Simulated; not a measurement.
**Phonons of LiC**

The computed numbers are results of PBEsol, scalar-relativistic (no spin polarisation) in a plane-wave PAW code at 420 eV, Gaussian smearing of 0.05 eV. The datasets are the program's generated set soft_2.

```yaml
crystal:
  lattice:
    - [-1.78658, 2.40230, 2.65229]
    - [1.78658, -2.40230, 2.65229]
    - [1.78658, 2.40230, -2.65229]
  atoms:
    - { symbol: Li, position: [0.73858, 0.23858, 0.50000] }
    - { symbol: Li, position: [0.26142, 0.76142, 0.50000] }
    - { symbol: C, position: [0.13080, 0.00000, 0.13080] }
    - { symbol: C, position: [0.86920, 0.00000, 0.86920] }
```

The chain of runs began from a cell as deposited in COD, expanded in volume.

Force constants come from finite displacements in a 2×2×2 supercell (the unit cell's 8×8×8 k-mesh, folded to it); the long-range dipole term is included. Points in reciprocal vectors of this cell: Γ = (0.000, 0.000, 0.000), X = (0.500, 0.500, -0.500), F2 = (0.363, 0.637, -0.363), Σ0 = (-0.363, 0.363, 0.363), Y0 = (0.455, -0.455, 0.455), U0 = (0.545, 0.455, -0.455), R = (0.000, 0.500, 0.000), W = (0.250, 0.250, 0.250), S = (0.500, 0.000, 0.000), T = (0.000, 0.000, 0.500).

Problem. Is the structure dynamically stable along this path, and where does the spectrum end?

Solution. Yes: no branch is imaginary beyond numerical noise. The highest frequency is 1893 cm⁻¹, at X. Points that don't fit the supercell are interpolated. At Γ the polar modes depend on the direction of approach; the table gives the limit along the path's first leg.

Frequencies at the named points (cm⁻¹, imaginary ones negative):
```
point                                          ω (cm⁻¹)
    Γ        0 0 0 290 312 346 372 413 431 468 520 1886
    X  204 216 240 253 287 291 312 346 350 461 535 1893
   F2  186 230 263 283 296 310 312 347 367 463 510 1891
   Σ0  186 230 263 283 296 310 312 347 367 463 510 1891
   Y0  211 215 229 254 291 292 311 351 354 458 534 1892
   U0  211 215 229 254 291 292 311 351 354 458 534 1892
    R  135 172 237 317 346 360 367 388 393 438 439 1888
    W  197 204 272 304 315 318 379 387 422 437 449 1886
    S  148 202 245 249 329 342 373 377 396 449 467 1888
    T  221 228 260 285 287 322 329 366 404 483 495 1887
```

Problem. What does the harmonic approximation give for the vibrational free energy, entropy and heat capacity?

Solution. Zero-point energy 84.7 meV/atom.
```json
{"T (K)": "100", "F_vib (meV/atom)": "84.0", "S (J/K per mole of atoms)": "2.5", "C_V (J/K per mole of atoms)": "6.0"}
{"T (K)": "200", "F_vib (meV/atom)": "77.8", "S (J/K per mole of atoms)": "9.7", "C_V (J/K per mole of atoms)": "14.7"}
{"T (K)": "300", "F_vib (meV/atom)": "64.2", "S (J/K per mole of atoms)": "16.5", "C_V (J/K per mole of atoms)": "18.6"}
{"T (K)": "400", "F_vib (meV/atom)": "44.1", "S (J/K per mole of atoms)": "22.1", "C_V (J/K per mole of atoms)": "20.4"}
{"T (K)": "500", "F_vib (meV/atom)": "18.7", "S (J/K per mole of atoms)": "26.7", "C_V (J/K per mole of atoms)": "21.4"}
{"T (K)": "600", "F_vib (meV/atom)": "-11.1", "S (J/K per mole of atoms)": "30.7", "C_V (J/K per mole of atoms)": "22.1"}
{"T (K)": "700", "F_vib (meV/atom)": "-44.7", "S (J/K per mole of atoms)": "34.2", "C_V (J/K per mole of atoms)": "22.6"}
{"T (K)": "800", "F_vib (meV/atom)": "-81.8", "S (J/K per mole of atoms)": "37.2", "C_V (J/K per mole of atoms)": "23.0"}
{"T (K)": "900", "F_vib (meV/atom)": "-121.8", "S (J/K per mole of atoms)": "39.9", "C_V (J/K per mole of atoms)": "23.3"}
{"T (K)": "1000", "F_vib (meV/atom)": "-164.5", "S (J/K per mole of atoms)": "42.4", "C_V (J/K per mole of atoms)": "23.6"}
```

The highest mode, 1893 cm⁻¹, is worth 2720 K. At 300 K the heat capacity has reached 74 % of the classical limit 3R = 24.9 J/K per mole of atoms, since the stiffer modes are still partly frozen out.

It ran for 78 s on 4 threads of Arm Neoverse V2 (shared host), peak memory 1.6 GiB.

